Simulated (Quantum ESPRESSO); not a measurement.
# LaSb (Fm-3m) in Quantum ESPRESSO: single point with PBEsol

Aim: the single point of LaSb with PBEsol.

Program: Quantum ESPRESSO 7.5. These are calculated values, not measurements. Logs are shortened: lines on timing, memory, paths and dates and some standing lists are left out, and cuts for length are marked.

## (1) Starting point

The structure is cubic, space group Fm-3m (No. 225). Conventional cell: a = 6.490 Å, b = 6.490 Å, c = 6.490 Å, α = 90.00°, β = 90.00°, γ = 90.00°. La (site symmetry m-3m) has 6 Sb at 3.25 Å as nearest neighbours. Sb (site symmetry m-3m) has 6 La at 3.25 Å as nearest neighbours.

## (2) Single point, PBEsol

Contents of run.py:

```python
import numpy as np
from ase.calculators.espresso import Espresso, EspressoProfile
from ase.io import read

atoms = read('LaSb.xyz')

input_data = {
    'control': {'calculation': 'scf', 'prefix': 'pwscf', 'outdir': './tmp', 'tprnfor': True, 'tstress': True, 'disk_io': 'nowf'},
    'system': {'ecutwfc': 45.0, 'ecutrho': 360.0, 'nbnd': 20, 'occupations': 'smearing', 'smearing': 'fd', 'degauss': 0.00367493},
    'electrons': {'conv_thr': 4e-10, 'electron_maxstep': 120, 'mixing_beta': 0.5},
}
pseudopotentials = {'Sb': 'sb_pbesol_v1.4.uspp.F.UPF', 'La': 'la_pbesol_v1.uspp.F.UPF'}
profile = EspressoProfile(command='mpirun -n 2 pw.x -nk 2', pseudo_dir='pseudo')
dft = Espresso(profile=profile, input_data=input_data, pseudopotentials=pseudopotentials, kpts=(7, 7, 7), koffset=(0, 0, 0))
atoms.calc = dft

print(f'energy {atoms.get_potential_energy():.8f} eV')
print('forces (eV/A)')
print(np.round(atoms.get_forces(), 6))
print('stress (eV/A^3, Voigt)')
print(np.round(atoms.get_stress(), 8))
print(f'Fermi level {dft.get_fermi_level():.4f} eV')
```

Contents of LaSb.xyz:

```xyz
2
Lattice="0.0000000000 3.2450000000 3.2450000000 3.2450000000 0.0000000000 3.2450000000 3.2450000000 3.2450000000 0.0000000000" Properties=species:S:1:pos:R:3 pbc="T T T"
La     0.0000000000      0.0000000000      0.0000000000
Sb     3.2450000000      3.2450000000      3.2450000000
```

Potentials or basis: GBRV 1.5 PBEsol.

Started as:

```bash
OMP_NUM_THREADS=1 python run.py
```

Output:

```text
energy -3904.49269383 eV
forces (eV/A)
[[-0.  0.  0.]
 [ 0.  0. -0.]]
stress (eV/A^3, Voigt)
[ 0.00646567  0.00646567  0.00646567 -0.         -0.         -0.        ]
Fermi level 9.6446 eV
```

espresso.pwi:

```text
&CONTROL
   calculation      = 'scf'
   tstress          = .true.
   tprnfor          = .true.
   outdir           = './tmp'
   prefix           = 'pwscf'
   disk_io          = 'nowf'
   pseudo_dir       = 'pseudo'
/
&SYSTEM
   nbnd             = 20
   ecutwfc          = 45.0
   ecutrho          = 360.0
   occupations      = 'smearing'
   degauss          = 0.00367493
   smearing         = 'fd'
   ntyp             = 2
   nat              = 2
   ibrav            = 0
/
&ELECTRONS
   electron_maxstep = 120
   conv_thr         = 4e-10
   mixing_beta      = 0.5
/
&IONS
/
&CELL
/
&FCP
/
&RISM
/
ATOMIC_SPECIES
La 138.90547 la_pbesol_v1.uspp.F.UPF
Sb 121.76 sb_pbesol_v1.4.uspp.F.UPF

K_POINTS automatic
7 7 7  0 0 0

CELL_PARAMETERS angstrom
0.00000000000000 3.24500000000000 3.24500000000000
3.24500000000000 0.00000000000000 3.24500000000000
3.24500000000000 3.24500000000000 0.00000000000000

ATOMIC_POSITIONS angstrom
La 0.0000000000 0.0000000000 0.0000000000  
Sb 3.2450000000 3.2450000000 3.2450000000
```

espresso.pwo:

```text
This program is part of the open-source Quantum ESPRESSO suite
     for quantum simulation of materials; please cite
         "P. Giannozzi et al., J. Phys.:Condens. Matter 21 395502 (2009);
         "P. Giannozzi et al., J. Phys.:Condens. Matter 29 465901 (2017);
         "P. Giannozzi et al., J. Chem. Phys. 152 154105 (2020);
     in publications or presentations arising from this work. More details at

Warning: card &CELL ignored
Warning: card &FCP ignored
Warning: card &RISM ignored

     Message from routine setup:
[... 7 lines left out ...]
     --------------------
     sticks:   dense  smooth     PW     G-vecs:    dense   smooth      PW
     Sum        1879     931    283                53377    18883    3119

     Using Slab Decomposition

     bravais-lattice index     =            0
     lattice parameter (alat)  =       8.6722  a.u.
     unit-cell volume          =     461.1802 (a.u.)^3
     number of atoms/cell      =            2
     number of atomic types    =            2
     number of electrons       =        26.00
     number of Kohn-Sham states=           20
     kinetic-energy cutoff     =      45.0000  Ry
     charge density cutoff     =     360.0000  Ry
     scf convergence threshold =      4.0E-10
     mixing beta               =       0.5000
     number of iterations used =            8  plain     mixing
     Exchange-correlation= SLA  PW   PSX  PSC
                           (   1   4  10   8   0   0   0)

     celldm(1)=   8.672186  celldm(2)=   0.000000  celldm(3)=   0.000000
     celldm(4)=   0.000000  celldm(5)=   0.000000  celldm(6)=   0.000000

     crystal axes: (cart. coord. in units of alat)
               a(1) = (   0.000000   0.707107   0.707107 )
               a(2) = (   0.707107   0.000000   0.707107 )
               a(3) = (   0.707107   0.707107   0.000000 )

     reciprocal axes: (cart. coord. in units 2 pi/alat)
               b(1) = ( -0.707107  0.707107  0.707107 )
               b(2) = (  0.707107 -0.707107  0.707107 )
               b(3) = (  0.707107  0.707107 -0.707107 )

     PseudoPot. # 1 for La read from file:
     la_pbesol_v1.uspp.F.UPF
     Pseudo is Ultrasoft + core correction, Zval = 11.0
     Generated by new atomic code, or converted to UPF format
     Using radial grid of  995 points,  8 beta functions with:
                l(1) =   0
                l(2) =   0
                l(3) =   1
                l(4) =   1
                l(5) =   2
                l(6) =   2
                l(7) =   3
                l(8) =   3
     Q(r) pseudized with  8 coefficients,  rinner =    1.700   1.700   1.700
                                                       1.700   1.700   1.700
                                                       1.700

     PseudoPot. # 2 for Sb read from file:
     sb_pbesol_v1.4.uspp.F.UPF
     Pseudo is Ultrasoft + core correction, Zval = 15.0
     Generated by new atomic code, or converted to UPF format
     Using radial grid of  891 points,  6 beta functions with:
                l(1) =   0
                l(2) =   0
                l(3) =   1
                l(4) =   1
                l(5) =   2
                l(6) =   2
     Q(r) pseudized with  8 coefficients,  rinner =    1.350   1.350   1.350
                                                       1.350   1.350

     atomic species   valence    mass     pseudopotential
     La               11.00   138.90547     La( 1.00)
     Sb               15.00   121.76000     Sb( 1.00)

     48 Sym. Ops., with inversion, found

   Cartesian axes

     site n.     atom                  positions (alat units)
         1        La     tau(   1) = (   0.0000000   0.0000000   0.0000000  )
         2        Sb     tau(   2) = (   0.7071068   0.7071068   0.7071068  )

     number of k points=    20  Fermi-Dirac smearing, width (Ry)=  0.0037
                       cart. coord. in units 2pi/alat
        k(    1) = (   0.0000000   0.0000000   0.0000000), wk =   0.0058309
        k(    2) = (   0.1010153   0.1010153  -0.1010153), wk =   0.0466472
        k(    3) = (   0.2020305   0.2020305  -0.2020305), wk =   0.0466472
        k(    4) = (   0.3030458   0.3030458  -0.3030458), wk =   0.0466472
        k(    5) = (   0.2020305  -0.0000000   0.0000000), wk =   0.0349854
        k(    6) = (   0.3030458   0.1010153  -0.1010153), wk =   0.1399417
[... 12 lines left out ...]
        k(   19) = (  -0.1010153  -0.5050763   0.7071068), wk =   0.1399417
        k(   20) = (  -0.0000000  -0.4040610   0.6060915), wk =   0.1399417

     Dense  grid:    53377 G-vectors     FFT dimensions: (  54,  54,  54)

     Smooth grid:    18883 G-vectors     FFT dimensions: (  40,  40,  40)

     Check: negative core charge=   -0.000002

     Initial potential from superposition of free atoms

     starting charge      24.9706, renormalised to      26.0000

     negative rho (up, down):  7.974E-02 0.000E+00
     Starting wfcs are   29 randomized atomic wfcs

     Self-consistent Calculation

     iteration #  1     ecut=    45.00 Ry     beta= 0.50
     Davidson diagonalization with overlap
     ethr =  1.00E-02,  avg # of iterations =  2.1

     negative rho (up, down):  6.778E-02 0.000E+00

     total energy              =    -286.88169688 Ry
     estimated scf accuracy    <       0.43273368 Ry

     iteration #  2     ecut=    45.00 Ry     beta= 0.50
     Davidson diagonalization with overlap
     ethr =  1.66E-03,  avg # of iterations =  2.0
[... 78 lines left out ...]
     iteration # 11     ecut=    45.00 Ry     beta= 0.50
     Davidson diagonalization with overlap
     ethr =  4.55E-12,  avg # of iterations =  3.3

     negative rho (up, down):  5.681E-02 0.000E+00

     End of self-consistent calculation

          k = 0.0000 0.0000 0.0000 (  2397 PWs)   bands (ev):

   -22.8643 -17.9153 -17.9153 -17.8870 -17.8870 -17.8870  -6.4264  -6.4264
    -6.4264   0.7276   9.9445   9.9445   9.9445  10.9589  10.9589  10.9589
    11.6804  11.6804  11.8107  12.2130

          k = 0.1010 0.1010-0.1010 (  2340 PWs)   bands (ev):

   -22.8609 -17.9156 -17.9156 -17.8868 -17.8866 -17.8866  -6.4954  -6.4274
    -6.4274   0.9432   8.9435   9.3313   9.3313  11.0643  11.1974  11.1974
    11.9554  11.9555  11.9768  12.2254
[... 7 lines left out ...]
          k = 0.3030 0.3030-0.3030 (  2355 PWs)   bands (ev):

   -22.8470 -17.9172 -17.9172 -17.8864 -17.8854 -17.8854  -6.7536  -6.4311
    -6.4311   1.9681   6.5811   8.1144   8.1144  11.5774  11.8993  11.8993
    12.1150  12.1150  12.1819  12.2240

          k = 0.2020-0.0000 0.0000 (  2337 PWs)   bands (ev):

   -22.8599 -17.9160 -17.9149 -17.8871 -17.8863 -17.8863  -6.4832  -6.4447
    -6.4447   0.9878   8.4471   9.5835   9.5835  10.5034  11.5428  11.5428
    11.7649  11.9854  11.9898  12.2508

          k = 0.3030 0.1010-0.1010 (  2339 PWs)   bands (ev):

   -22.8540 -17.9159 -17.9152 -17.8870 -17.8858 -17.8857  -6.5910  -6.4572
    -6.4464   1.3351   7.6463   8.8415   9.0647  10.6314  11.7584  11.8131
    11.9897  12.0625  12.1084  12.2328
[... 19 lines left out ...]
          k =-0.0000-0.2020 0.2020 (  2347 PWs)   bands (ev):

   -22.8562 -17.9166 -17.9152 -17.8867 -17.8863 -17.8860  -6.5633  -6.4648
    -6.4183   1.2353   8.0166   8.6918   9.1016  11.2562  11.2656  11.7395
    11.9184  12.0818  12.0851  12.2145

          k = 0.4041-0.0000 0.0000 (  2365 PWs)   bands (ev):

   -22.8511 -17.9144 -17.9139 -17.8875 -17.8851 -17.8851  -6.5923  -6.4865
    -6.4865   1.3461   7.5177   9.3709   9.3709   9.8519  11.9164  11.9682
    11.9682  12.0189  12.1276  12.3933

          k = 0.5051 0.1010-0.1010 (  2356 PWs)   bands (ev):

   -22.8468 -17.9147 -17.9117 -17.8874 -17.8846 -17.8845  -6.6520  -6.5122
    -6.4954   1.4817   7.5751   8.6799   9.0490  10.2565  11.9706  11.9886
    12.0469  12.0534  12.1641  12.2611

          k =-0.1010-0.5051 0.5051 (  2354 PWs)   bands (ev):

   -22.8442 -17.9158 -17.9112 -17.8866 -17.8849 -17.8845  -6.6697  -6.5617
    -6.4774   1.6697   7.4669   8.2177   8.5492  10.9870  11.9157  11.9292
    12.0562  12.0898  12.1780  12.2075

          k = 0.0000-0.4041 0.4041 (  2333 PWs)   bands (ev):

   -22.8453 -17.9169 -17.9126 -17.8858 -17.8856 -17.8849  -6.6642  -6.5654
    -6.4458   1.7741   7.0863   8.2429   8.3471  11.7178  11.7643  11.7907
    12.0162  12.1120  12.1742  12.1930

          k = 0.6061-0.0000 0.0000 (  2349 PWs)   bands (ev):

   -22.8452 -17.9139 -17.9083 -17.8878 -17.8840 -17.8840  -6.6646  -6.5205
    -6.5205   1.3292   8.0047   9.4188   9.4188   9.4660  11.9874  12.0186
    12.0625  12.0625  12.1727  12.5266

          k =-0.0000-0.6061 0.6061 (  2356 PWs)   bands (ev):

   -22.8441 -17.9145 -17.9081 -17.8875 -17.8841 -17.8840  -6.6595  -6.5563
    -6.5126   1.4063   8.1886   8.5521   9.1163  10.1335  11.9766  11.9982
    12.0636  12.0764  12.1772  12.2761

          k = 0.4041 0.2020 0.0000 (  2359 PWs)   bands (ev):

   -22.8490 -17.9160 -17.9138 -17.8869 -17.8853 -17.8851  -6.6399  -6.5107
    -6.4507   1.5593   7.3222   8.5236   8.7301  10.8600  11.9002  11.9391
    11.9828  12.0915  12.1526  12.2177

          k =-0.2020-0.4041 0.6061 (  2352 PWs)   bands (ev):

   -22.8450 -17.9163 -17.9124 -17.8862 -17.8855 -17.8846  -6.6825  -6.5344
    -6.4684   1.7389   7.2044   8.2417   8.4050  11.3314  11.7905  11.9627
    12.0437  12.1043  12.1761  12.1960
[... 7 lines left out ...]
          k =-0.0000-0.4041 0.6061 (  2335 PWs)   bands (ev):

   -22.8435 -17.9159 -17.9096 -17.8862 -17.8854 -17.8840  -6.6123  -6.6097
    -6.5069   1.6238   7.7353   8.2541   8.4360  11.2694  11.7005  12.0126
    12.0421  12.0955  12.1770  12.1887

     the Fermi energy is     9.6446 ev

!    total energy              =    -286.97494498 Ry
     estimated scf accuracy    <          1.1E-11 Ry
     smearing contrib. (-TS)   =      -0.00019280 Ry
     internal energy E=F+TS    =    -286.97475218 Ry

     The total energy is F=E-TS. E is the sum of the following terms:
     one-electron contribution =     -97.67486357 Ry
     hartree contribution      =      61.84583212 Ry
     xc contribution           =     -92.47620418 Ry
     ewald contribution        =    -158.66951655 Ry

     convergence has been achieved in  11 iterations

     negative rho (up, down):  5.681E-02 0.000E+00

     Forces acting on atoms (cartesian axes, Ry/au):

     atom    1 type  1   force =    -0.00000000    0.00000000    0.00000000
     atom    2 type  2   force =     0.00000000    0.00000000   -0.00000000

     Total force =     0.000000     Total SCF correction =     0.000000

     Computing stress (Cartesian axis) and pressure

     negative rho (up, down):  5.681E-02 0.000E+00
          total   stress  (Ry/bohr**3)                   (kbar)     P=      -10.36
  -0.00007042   0.00000000   0.00000000          -10.36        0.00        0.00
   0.00000000  -0.00007042   0.00000000            0.00      -10.36        0.00
   0.00000000   0.00000000  -0.00007042            0.00        0.00      -10.36

=------------------------------------------------------------------------------=
   JOB DONE.
=------------------------------------------------------------------------------=
```

Wall time 19 s (2 MPI ranks of Intel Xeon 6975P-C (Granite Rapids), shared host); peak memory 0.64 GiB.

What came out:

```yaml
Free_energy: -3904.4930 eV
Pressure: -1.0 GPa
Band_gap_on_the_k_mesh: none (metal or under the smearing width)
```

The run has no spin-orbit coupling, so splittings on La, Sb are missing.

## (3) For comparison

An earlier run on the cell as given: functional PBEsol; potentials or basis GBRV 1.5 PBEsol; cutoff 612 eV; density cutoff 4898 eV; k mesh 7 × 7 × 7; occupations fermi-dirac, width 0.05 eV; no spin polarisation.

* Pressure: -1.0 GPa
* Band gap on the k mesh: none (metal or under the smearing width)
